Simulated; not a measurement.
# GaCl3: a short molecular-dynamics run

Aim: set GaCl3 (a database structure, 8 atoms, not relaxed) in motion for 40 steps of 1 fs at constant energy, with velocities drawn for 1200 K, and see how temperature, energy and positions respond.

All numbers below are computed with an electronic-structure code (DFT PBE, plane waves, PAW, scalar-relativistic, no spin polarisation).

## (1) Starting point

The cell holds 8 atoms (Cl6Ga2): a = 6.818 Å, b = 6.850 Å, c = 6.891 Å, α = 118.63°, β = 60.35°, γ = 119.84°.

Coordinates:

```cif
data_structure
_symmetry_space_group_name_H-M 'P 1'
_symmetry_Int_Tables_number 1
_cell_length_a 6.8182
_cell_length_b 6.8504
_cell_length_c 6.8908
_cell_angle_alpha 118.633
_cell_angle_beta 60.348
_cell_angle_gamma 119.844
_cell_volume 230.73
loop_
_atom_site_label
_atom_site_type_symbol
_atom_site_fract_x
_atom_site_fract_y
_atom_site_fract_z
_atom_site_occupancy
Cl1 Cl 0.73690 0.00000 0.00000 1
Cl2 Cl 0.26310 0.00000 0.00000 1
Cl3 Cl 0.30765 0.17440 0.55910 1
Cl4 Cl 0.69235 0.82560 0.44090 1
Cl5 Cl 0.17873 0.55276 0.19530 1
Cl6 Cl 0.82127 0.44724 0.80470 1
Ga1 Ga 0.34131 0.91264 0.23002 1
Ga2 Ga 0.65869 0.08736 0.76998 1
```

## (2) Dynamics

input.yaml

```yaml
crystal:
  lattice:
    - [-2.9e-07, 6.818209, -2.1e-07]
    - [5.94193714, -3.40910425, 1.0e-07]
    - [-1.85104214, 3.40910425, -5.6951791]
  atoms:
    - { symbol: Cl, position: [0.7369, 0.0, 0.0] }
    - { symbol: Cl, position: [0.2631, 0.0, 0.0] }
    - { symbol: Cl, position: [0.30765, 0.1744, 0.5591] }
    - { symbol: Cl, position: [0.69235, 0.8256, 0.4409] }
    - { symbol: Cl, position: [0.17873, 0.55276, 0.1953] }
    - { symbol: Cl, position: [0.82127, 0.44724, 0.8047] }
    - { symbol: Ga, position: [0.34131, 0.91264, 0.23002] }
    - { symbol: Ga, position: [0.65869, 0.08736, 0.76998] }
kpoints:
  mp_grid: { grid: [3, 3, 3] }
magnetization:
  spin_polarized: false
scf:
  occupations: { method: gaussian, width: 0.1 }
hamiltonian:
  pseudopotentials: { kind: paw }
  xc: pbe
basis:
  ecutwfc: 420
md:
  timestep: 1.0
  n_steps: 40
  ensemble: nve
  temperature: 1200.0
  initial_velocities: maxwell_boltzmann
  seed: 436913
```

Started as:

```
$ dft run input.yaml --threads 2 --pin off --max-ram 2560MiB --backend cpu --events-out ev --progress --plain --runs-dir out
```

Log, shortened:

```text
Warning: md: disabling space-group detection — thermal motion breaks the input geometry's symmetry, so no spatial operation reduces the k-mesh or symmetrises the density; time reversal is kept, so that k and −k are solved as one point where they differ and the mesh holds both, and exact [...]
Warning: RAYON_NUM_THREADS=2 ignored (pool sized by the plan → 2); use --threads N
[...]
Pseudopotentials: kind: paw
Pseudopotential: Cl, paw, valence charge 7, recommended cutoff 420 eV (normal), Cl.paw
Pseudopotential: Ga, paw, valence charge 13, recommended cutoff 420 eV (normal), Ga.paw
Functional definition: PBE
[...]
Crystal: 8 atoms, lattice volume = 230.731 Å³
Basis set: ecut = 420 eV, 4547 PW (Γ), exchange–correlation on 96×96×96 points (8 copies of the dense FFT grid, shifted against one another)
Bands: 42, of which v1, the nominal top of the filled ones, is band 34 counted from 1 (33 counted from 0)
Symmetry: 1 space group operations
k-points: 14 of 27 (time reversal used)
[...]
SCF iter   1: F=—  HF=-14051.680772 eV  |F-HF|=—  |Δ(HF+E_count)|=         —  Δρ=6.51e-4  dr2=6.35e-4  ethr=1.77e-3  ⟨swp⟩=8.2  Hψ=2621  notcnv=0
[...]
md step     0: t =     0.00 fs  T =  1200.0 K  F+E_penalty+E_count = -14051.68127974 eV  E_kin = 1.085784 eV  conserved = -14050.59549575 eV  (7 SCF iters)
[...]
md step    10: t =    10.00 fs  T =  1112.6 K  F+E_penalty+E_count = -14051.60212617 eV  E_kin = 1.006695 eV  conserved = -14050.59543086 eV  (7 SCF iters)
[...]
md step    20: t =    20.00 fs  T =   946.5 K  F+E_penalty+E_count = -14051.45184165 eV  E_kin = 0.856453 eV  conserved = -14050.59538857 eV  (7 SCF iters)
[...]
md step    30: t =    30.00 fs  T =   776.4 K  F+E_penalty+E_count = -14051.29789746 eV  E_kin = 0.702501 eV  conserved = -14050.59539611 eV  (7 SCF iters)
[...]
md step    39: t =    39.00 fs  T =   625.0 K  F+E_penalty+E_count = -14051.16083187 eV  E_kin = 0.565470 eV  conserved = -14050.59536185 eV  (2 SCF iters)
[...]
md step    40: t =    40.00 fs  T =   609.5 K  F+E_penalty+E_count = -14051.14687664 eV  E_kin = 0.551521 eV  conserved = -14050.59535545 eV  (7 SCF iters)
SCF converged after 7 iterations
Free energy (F): -14051.146877 eV
[...]
E sigma→0 (E₀):  -14051.146877 eV
Fermi energy:    2.223986 eV
[...]
--- Forces (eV/Å), atoms counted from 1 ---
  atom   1  Cl     0.93981064     0.07848879     0.31387926
  atom   2  Cl     0.20511928     1.00056191    -0.47297681
  atom   3  Cl    -0.55067260    -0.40741298     0.55038166
  atom   4  Cl     0.54295863     0.38022566    -0.26501607
  atom   5  Cl     0.61780485    -0.62819397    -0.60801315
  atom   6  Cl    -0.98210201     0.62498331     0.11034860
  atom   7  Ga    -0.82951568    -0.21944697    -0.06438378
  atom   8  Ga     0.05660614    -0.82921266     0.43577089
[...]
--- MD trajectory: 40 steps, t = 0.0 → 40.0 fs ---
  final state: T = 609.5 K   F+E_penalty+E_count = -14051.14687664 eV   E_kin = 0.551521 eV
  conserved energy: peak-to-peak 1.403e-4 eV (1.754e-5 eV/atom) over 40.0 fs
```

Wall time 4 min (2 threads of Arm Neoverse N1, shared host); peak memory 0.57 GiB.

## (3) Frames and traces

One step in 3; energies are changes from step 0; msd is the mean square displacement from the start, the centre of mass held:

```csv
time (fs),T (K),potential energy change (meV/atom),total energy change (meV/atom),msd Cl (Å²),msd Ga (Å²)
0.0,1200,0.0,0.00,0.000,0.000
3.0,1189,1.2,0.00,0.001,0.000
6.0,1164,4.1,0.00,0.003,0.001
9.0,1127,8.3,0.01,0.006,0.003
12.0,1082,13.4,0.01,0.010,0.005
15.0,1032,19.0,0.01,0.016,0.007
18.0,981,24.8,0.01,0.022,0.010
21.0,929,30.6,0.01,0.030,0.014
24.0,878,36.4,0.01,0.037,0.018
27.0,828,42.1,0.01,0.045,0.022
30.0,776,47.9,0.01,0.054,0.027
33.0,725,53.7,0.01,0.062,0.032
36.0,674,59.5,0.01,0.070,0.038
39.0,625,65.1,0.02,0.078,0.044
40.0,610,66.8,0.02,0.081,0.046
```

time (fs), T (K) and a bar:
```
      0.0       1200 ##############################
      2.0       1195 ##############################
      3.0       1189 #############################
      5.0       1174 #############################
      7.0       1153 ############################
      9.0       1127 ##########################
     10.0       1113 ##########################
     12.0       1082 ########################
     14.0       1049 ######################
     16.0       1015 #####################
     17.0        998 ####################
     19.0        964 ##################
     21.0        929 ################
     23.0        895 ###############
     24.0        878 ##############
     26.0        845 ############
     28.0        811 ##########
     30.0        776 ########
     31.0        759 ########
     33.0        725 ######
     35.0        691 ####
     37.0        657 ##
     38.0        641 ##
     40.0        610
```

Pair distribution over the second half of the run:

```
r (Å)  g Cl–Ga
 0.68     0.00
 0.84     0.00
 1.00     0.00
 1.16     0.00
 1.32     0.00
 1.48     0.00
 1.64     0.00
 1.80     0.00
 1.96     0.00
 2.12     5.98
 2.28     6.83
 2.44     1.58
 2.60     0.70
```

First peaks of g(r) (not always the tallest), and, where a minimum follows, the mean number of second-named atoms round a first-named one up to the next minimum:

```csv
pair,peak (Å),height,minimum (Å),neighbours
Cl–Ga,2.20,9.3,-,-
```

## (4) Snapshots as a file

Positions (Å) and forces (eV/Å):

```xyz
8
Lattice="0.000 6.818 0.000 5.942 -3.409 0.000 -1.851 3.409 -5.695" Properties=species:S:1:pos:R:3:forces:R:3 pbc="T T T" time_fs=5.0 T=1174 dE=0.0235
Cl   -0.035    5.005   -0.022    0.236    0.887    0.185
Cl   -0.022    1.765    0.022    0.064   -0.244   -0.007
Cl    0.036    3.413   -3.189    0.179   -0.062   -0.343
Cl    4.059    3.405   -2.529   -0.265    0.053    0.508
Cl    2.946    0.041   -1.083   -0.999   -0.034    0.015
Cl    1.166    6.775   -4.582    0.818    0.041   -0.068
Ga    5.005   -0.011   -1.305    0.324   -0.366   -0.279
Ga   -0.898    6.855   -4.394   -0.356   -0.275   -0.011
8
Lattice="0.000 6.818 0.000 5.942 -3.409 0.000 -1.851 3.409 -5.695" Properties=species:S:1:pos:R:3:forces:R:3 pbc="T T T" time_fs=10.0 T=1113 dE=0.0792
Cl   -0.068    4.991   -0.043    0.473    1.167    0.380
Cl   -0.043    1.735    0.045    0.114    0.060   -0.048
Cl    0.072    3.417   -3.196   -0.010   -0.127   -0.050
Cl    4.026    3.401   -2.544   -0.125    0.111    0.317
Cl    2.962    0.082   -1.055   -1.106   -0.069   -0.036
Cl    1.170    6.733   -4.581    0.737    0.084   -0.067
Ga    5.013   -0.024   -1.300    0.422   -0.729   -0.650
Ga   -0.891    6.890   -4.403   -0.504   -0.496    0.154
8
Lattice="0.000 6.818 0.000 5.942 -3.409 0.000 -1.851 3.409 -5.695" Properties=species:S:1:pos:R:3:forces:R:3 pbc="T T T" time_fs=15.0 T=1032 dE=0.1519
Cl   -0.098    4.986   -0.062    0.680    1.336    0.543
Cl   -0.064    1.705    0.067    0.150    0.342   -0.116
Cl    0.109    3.420   -3.203   -0.182   -0.193    0.200
Cl    3.993    3.398   -2.557    0.032    0.172    0.113
Cl    2.970    0.122   -1.026   -1.009   -0.118   -0.109
Cl    1.179    6.691   -4.580    0.492    0.143   -0.048
Ga    5.024   -0.039   -1.298    0.341   -1.013   -0.902
Ga   -0.885    6.924   -4.411   -0.504   -0.668    0.320
8
Lattice="0.000 6.818 0.000 5.942 -3.409 0.000 -1.851 3.409 -5.695" Properties=species:S:1:pos:R:3:forces:R:3 pbc="T T T" time_fs=20.0 T=947 dE=0.2294
Cl   -0.124    4.989   -0.077    0.830    1.343    0.632
Cl   -0.084    1.678    0.088    0.174    0.585   -0.199
Cl    0.143    3.422   -3.210   -0.324   -0.256    0.390
Cl    3.960    3.397   -2.569    0.187    0.232   -0.068
Cl    2.972    0.162   -0.998   -0.740   -0.191   -0.203
Cl    1.191    6.650   -4.580    0.144    0.226   -0.018
Ga    5.035   -0.057   -1.299    0.127   -1.145   -0.986
Ga   -0.881    6.956   -4.418   -0.397   -0.794    0.452
8
Lattice="0.000 6.818 0.000 5.942 -3.409 0.000 -1.851 3.409 -5.695" Properties=species:S:1:pos:R:3:forces:R:3 pbc="T T T" time_fs=25.0 T=861 dE=0.3064
Cl   -0.143    5.002   -0.087    0.913    1.171    0.627
Cl   -0.102    1.655    0.107    0.188    0.779   -0.286
Cl    0.176    3.422   -3.213   -0.431   -0.311    0.516
Cl    3.928    3.396   -2.582    0.323    0.285   -0.202
Cl    2.969    0.200   -0.971   -0.372   -0.287   -0.309
Cl    1.204    6.610   -4.580   -0.230    0.328    0.017
Ga    5.047   -0.080   -1.304   -0.145   -1.090   -0.895
Ga   -0.879    6.984   -4.424   -0.246   -0.874    0.531
8
Lattice="0.000 6.818 0.000 5.942 -3.409 0.000 -1.851 3.409 -5.695" Properties=species:S:1:pos:R:3:forces:R:3 pbc="T T T" time_fs=30.0 T=776 dE=0.3834
Cl   -0.157    5.022   -0.094    0.944    0.855    0.546
Cl   -0.120    1.636    0.125    0.197    0.915   -0.366
Cl    0.206    3.420   -3.213   -0.503   -0.356    0.581
Cl    3.898    3.398   -2.595    0.430    0.328   -0.279
Cl    2.963    0.237   -0.947    0.012   -0.401   -0.419
Cl    1.215    6.573   -4.580   -0.564    0.437    0.052
Ga    5.058   -0.106   -1.311   -0.412   -0.873   -0.668
Ga   -0.877    7.010   -4.428   -0.103   -0.905    0.552
8
Lattice="0.000 6.818 0.000 5.942 -3.409 0.000 -1.851 3.409 -5.695" Properties=species:S:1:pos:R:3:forces:R:3 pbc="T T T" time_fs=35.0 T=691 dE=0.4609
Cl   -0.164    5.048   -0.097    0.947    0.465    0.428
Cl   -0.136    1.624    0.141    0.202    0.989   -0.431
Cl    0.232    3.416   -3.209   -0.543   -0.389    0.591
Cl    3.871    3.402   -2.611    0.504    0.360   -0.300
Cl    2.957    0.270   -0.925    0.352   -0.518   -0.521
Cl    1.223    6.539   -4.579   -0.821    0.539    0.084
Ga    5.068   -0.135   -1.321   -0.642   -0.559   -0.370
Ga   -0.876    7.033   -4.430    0.000   -0.888    0.518
8
Lattice="0.000 6.818 0.000 5.942 -3.409 0.000 -1.851 3.409 -5.695" Properties=species:S:1:pos:R:3:forces:R:3 pbc="T T T" time_fs=40.0 T=610 dE=0.5344
Cl   -0.165    5.077   -0.096    0.940    0.078    0.314
Cl   -0.150    1.619    0.153    0.205    1.001   -0.473
Cl    0.255    3.408   -3.201   -0.551   -0.407    0.550
Cl    3.848    3.408   -2.629    0.543    0.380   -0.265
Cl    2.954    0.300   -0.907    0.618   -0.628   -0.608
Cl    1.225    6.508   -4.578   -0.982    0.625    0.110
Ga    5.075   -0.166   -1.332   -0.830   -0.219   -0.064
Ga   -0.875    7.052   -4.430    0.057   -0.829    0.436
```

## (5) Results

| quantity | value |
| --- | --- |
| length | 40 steps of 1 fs |
| temperature, first and last step | 1200 and 610 K |
| temperature, second half | mean 777 K, from 610 to 947 K |
| potential energy, second half | +48 meV/atom from the start |
| largest change of the total energy | 0.02 meV/atom |
| mean square displacement, second half | Cl 0.054, Ga 0.028 Å² |

In words: The temperature starts at 1200 K and averages 777 K in the second half, where it still falls, from 947 to 610 K. The total energy strays from its start by at most 0.02 meV/atom, under 0.1 % of the mean kinetic energy, which is good for a step of 1 fs. The farthest move is 0.36 Å, against a mean nearest distance of 2.1 Å at the start: no atom has changed site so far. 40 fs on 8 atoms is far too short and small for converged averages.
